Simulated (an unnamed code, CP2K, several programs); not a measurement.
Energy against volume for BaMg2Sb2 (started from an entry of an open crystallographic database), at fixed shape and fractional coordinates, computed by several methods (PBE and r2SCAN, where shown, with plane waves in the unnamed code); the cell shown is that of r2SCAN. With free coordinates or axes held, a curve is too stiff, and on another method's shape its minimum isn't the method's own volume. The symmetry is P-3m1 (No. 164, trigonal); conventional cell a = 4.790 Å, c = 8.191 Å, 32.56 Å³ an atom. Around Ba lie 6 Sb at 3.54 Å; around Mg lie 4 Sb at 2.90 Å; around Sb lie 4 Mg at 2.90 Å and 3 Ba at 3.54 Å. Spin-unpolarised throughout; all numbers are computed. Energies count from each curve's lowest point; fits are third-order Birch-Murnaghan.

```yaml
crystal:
  lattice:
    - [4.79042, 0.00000, 0.00000]
    - [-2.39521, 4.14863, 0.00000]
    - [0.00000, 0.00000, 8.19131]
  atoms:
    - { symbol: Ba, position: [0.00000, 0.00000, 0.00000] }
    - { symbol: Mg, position: [0.33333, 0.66667, 0.62311] }
    - { symbol: Mg, position: [0.66667, 0.33333, 0.37689] }
    - { symbol: Sb, position: [0.33333, 0.66667, 0.26924] }
    - { symbol: Sb, position: [0.66667, 0.33333, 0.73076] }
```

PBE/DZVP (CP2K), on the shape of the cell shown:
```
V (Å³/atom)  E (meV/atom)
     28.651        100.73
     30.605         34.09
     32.558          5.95
     34.512          0.00
     36.465         16.95
```
The points scatter about a smooth fit, so no fit is quoted.

Problem. r2SCAN, on the shape of its own relaxed cell, gives
```tsv
V (Å³/atom)	E (meV/atom)
30.605	16.60
31.582	3.95
32.558	0.00
33.535	3.51
34.512	13.42
```
What equilibrium volume and bulk modulus follow?

Solution. V₀ = 32.56 Å³ an atom and B₀ = 41 GPa.

light PBE (260 eV, its own mesh), on the shape of the cell shown:
```csv
V (Å³/atom),E (meV/atom)
29.954,39.29
31.256,0.00
32.558,3.37
33.861,2.22
35.163,5.59
36.465,22.33
```
The points scatter about a smooth fit, as a low cutoff and a light mesh can make them, so no fit is quoted.

Problem. PBE, on the shape of its own relaxed cell, gives

| V (Å³/atom) | E (meV/atom) |
| --- | --- |
| 30.889 | 15.45 |
| 31.875 | 3.68 |
| 32.861 | 0.00 |
| 33.846 | 3.24 |
| 34.832 | 12.40 |

What equilibrium volume and bulk modulus follow?

Solution. V₀ = 32.87 Å³ an atom and B₀ = 37 GPa.

PBE/SZV (CP2K), on the shape of the cell shown:
```tsv
V (Å³/atom)	E (meV/atom)
28.651	178.40
30.605	90.37
32.558	41.52
34.512	11.05
36.465	0.00
```
The lowest point is an end point, so the minimum isn't bracketed.

Wall-clock times with 5 atoms in the input, where recorded: PBE single point in the unnamed code (11 runs), 0.85 to 5 s each; r2SCAN single point in the unnamed code (5 runs), 8.6 to 10 s each. They ran on 2 threads of Arm Neoverse V1. The hosts were shared, so the times are rough. The unnamed code was a development build.
